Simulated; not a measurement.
Runs of the program on SiO2. It takes space group P4_2/mnm (No. 136, tetragonal). The conventional cell has a = 4.233 Å, b = 4.233 Å, c = 2.693 Å, α = 90.00°, β = 90.00°, γ = 90.00°. Si (site symmetry mmm) has 6 O at 1.78 to 1.84 Å as nearest neighbours. O (site symmetry m2m) is surrounded by 3 Si at 1.78 to 1.84 Å. The cell comes from a database or a generator and needn't be the stable form of this composition.

```csv
task,level,cutoff (eV),basis error allowed,gap on the mesh (eV),pressure (GPa),largest force (eV/Å)
band structure,r2SCAN,412,0.002 eV/atom,5.98,-9.6,(b)
band structure,PBE,412,0.002 eV/atom,5.04,-0.1,(c)
single point,PBEsol,449,0.001 eV/atom,5.00,-6.7,0.05
band structure,PBEsol,412,0.002 eV/atom,5.00,-6.7,0.05
band structure,LDA,413,0.002 eV/atom,5.02,(a),0.14
```

Alike in all rows: potentials or basis all-electron LAPW, scalar-relativistic; no spin polarisation; cell as given; k mesh 6 × 6 × 10; smearing fermi-dirac 0.05 eV.

Q: Fill in the values left out.

A: (a) -13.9; (b) 0.12; (c) 0.01.

A k mesh can miss the band edges.

Not every run made on this cell is shown here.

Wall times with 6 atoms in the input: LDA band structure, 14 s; PBE band structure, 14 s; r2SCAN band structure, 15 s; PBEsol band structure, 18 s; PBEsol single point, 19 s. They ran on 4 threads of AMD EPYC 7R43 (Zen 3) or Arm Neoverse V1. Each time covers all that its run computed. The hosts were shared with other jobs. The program was a development build.
